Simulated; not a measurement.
AlH3 with an Al vacancy — gradients around a point defect

Defect: an Al vacancy, cell charge -3, 47 atoms; a supercell of AlH3 (space group Pnnm) built from a COD entry, with the ions relaxed around the defect (PBE).

Space group Cm (No. 8); a = 10.7612, b = 11.5502, c = 9.1134 Å, β = 126.19°.

```csv
site,Wyckoff,site symmetry,x,y,z
Al1,4b,1,0.9948,0.7425,0.9947
Al3,2a,m,0.5065,0.0000,0.4870
Al4,2a,m,0.5041,0.5000,0.5133
Al5,2a,m,0.5730,0.5000,0.9359
Al6,2a,m,0.9433,0.5000,0.0656
Al7,2a,m,0.4198,0.5000,0.0811
Al8,4b,1,0.6516,0.7508,0.5835
Al10,4b,1,0.3526,0.7528,0.4098
H12,4b,1,0.7601,0.7271,0.5080
H14,2a,m,0.2463,0.5000,0.0140
H15,2a,m,0.7590,0.5000,0.0298
H16,4b,1,0.0376,0.3483,0.8990
H17,4b,1,0.5636,0.3538,0.9279
H18,4b,1,0.9283,0.3465,0.0838
H19,4b,1,0.4492,0.3494,0.0891
H20,4b,1,0.6494,0.8942,0.5453
H21,4b,1,0.6455,0.3970,0.6012
H22,4b,1,0.3544,0.8977,0.3872
H23,4b,1,0.3624,0.3965,0.4380
H32,2a,m,0.3835,0.5000,0.8630
H33,2a,m,0.8498,0.5000,0.8479
H34,2a,m,0.6095,0.5000,0.1501
H35,2a,m,0.1276,0.5000,0.1728
H36,4b,1,0.5204,0.7620,0.6325
H38,4b,1,0.4825,0.7350,0.3578
H40,2a,m,0.0361,0.5000,0.6804
H41,2a,m,0.5214,0.5000,0.7147
H42,2a,m,0.9787,0.5000,0.2867
H43,2a,m,0.4963,0.5000,0.3194
H44,4b,1,0.8009,0.7657,0.8015
H46,4b,1,0.1874,0.7403,0.2025
```

One atom of each set is listed; the run and its k-mesh use a cell of 47 atoms with edges of 9.35, 7.89, 9.11 Å.

The vacancy sits at fractional position (0.0639, 0.5000, 0.9151).

The numbers come from a DFT calculation (PBE, plane waves and PAW, scalar-relativistic, 420 eV cutoff, Γ-centred 3×3×3 k-points, Fermi–Dirac smearing 0.01 eV, cell charge -3).

Conventions: |V_zz| ≥ |V_yy| ≥ |V_xx|, η = (V_xx − V_yy)/V_zz, C_Q = eQV_zz/h.

Moments used: Q(2H) = 2.858 mb; Q(27Al) = 146.6 mb.

The last gradient column comes from a run on the pure host: its own cell of 24 atoms at the same lattice, PBE, 5×4×5 k-points, ions relaxed with PBE. Small differences can come from the two k-meshes.

Task: List the sites by distance from the defect with their parameters.

Result: The run is not spin-polarised.

| site | atoms alike | distance (Å) | to the next image (Å) | V_zz (10²¹ V/m²) | η | C_Q (MHz) | V_zz (η) in the pure host |
| --- | --- | --- | --- | --- | --- | --- | --- |
| H14 | 1 | 1.61 | 7.03 | 0.97 | 0.01 | 0.067 | 1.70 (0.00) |
| H16 | 2 | 1.77 | 6.56 | 0.95 | 0.01 | 0.065 | 1.17 (0.23) |
| H40 | 1 | 1.98 | 7.15 | 0.93 | 0.00 | 0.064 | 1.48 (0.02) |
| H33 | 1 | 2.00 | 6.74 | 0.95 | 0.03 | 0.066 | -0.61 (0.80) |
| H35 | 1 | 2.02 | 7.19 | 0.94 | 0.05 | 0.065 | -0.61 (0.80) |
| Al6 | 1 | 2.38 | 6.73 | -4.70 | 0.51 | -16.7 | -0.75 (0.70) |
| Al1 | 2 | 3.09 | 5.19 | -4.71 | 0.69 | -16.7 | 0.95 (0.06) |
| Al7 | 1 | 3.18 | 6.39 | -5.19 | 0.10 | -18.4 | -0.75 (0.70) |
| H18 | 2 | 3.21 | 5.16 | 0.84 | 0.49 | 0.058 | 1.17 (0.23) |
| H46 | 2 | 3.50 | 6.04 | 1.41 | 0.02 | 0.097 | 1.48 (0.02) |
| Al3 | 1 | 3.57 | 5.60 | -6.14 | 0.03 | -21.8 | 0.95 (0.06) |
| H36 | 2 | 3.60 | 5.67 | -0.62 | 0.91 | -0.043 | -0.61 (0.80) |
| H41 | 1 | 4.98 | 5.91 | 1.36 | 0.01 | 0.094 | 1.48 (0.02) |
| Al5 | 1 | 5.37 | 5.40 | 1.60 | 0.76 | 5.66 | -0.75 (0.70) |

The nearest sites are listed, then the nearest (where missing) and the farthest of each element: 14 of 31 sites, with |V_zz| up to 1.54 on the others.

Against the pure host, among the host's own atoms, the gradient tensor moves most on Al3 at 3.57 Å, by 7.07 along its most changed direction (V_zz from 0.95 to -6.14); on Al5, the farthest listed (5.37 Å), it moves by 1.75. On H33, H35, Al6, Al1 and Al5 the largest value lies along another axis than in the host, so the two V_zz can't be compared directly. On Al3 the defect's part outweighs the host's, and V_zz turns sign along the same axis.

The defect repeats with the cell of 47 atoms, so it feels its images. Al5 lies about as near to a second image as to the first, so V_zz and η there (zeros too) aren't those beside a lone defect. A uniform background compensates the cell's charge. Where η is near 1 the sign of V_zz means little.

The relaxation (8 steps) took 2.5 min of wall time (2.5 min of CPU time) and 0.91 GiB at its peak, on 1 thread of Intel Xeon Platinum 8488C (Sapphire Rapids) (x86_64; 48 cores open to the job, memory cap 2.5 GiB, no GPU), a shared host with a load of 0.4 a core.
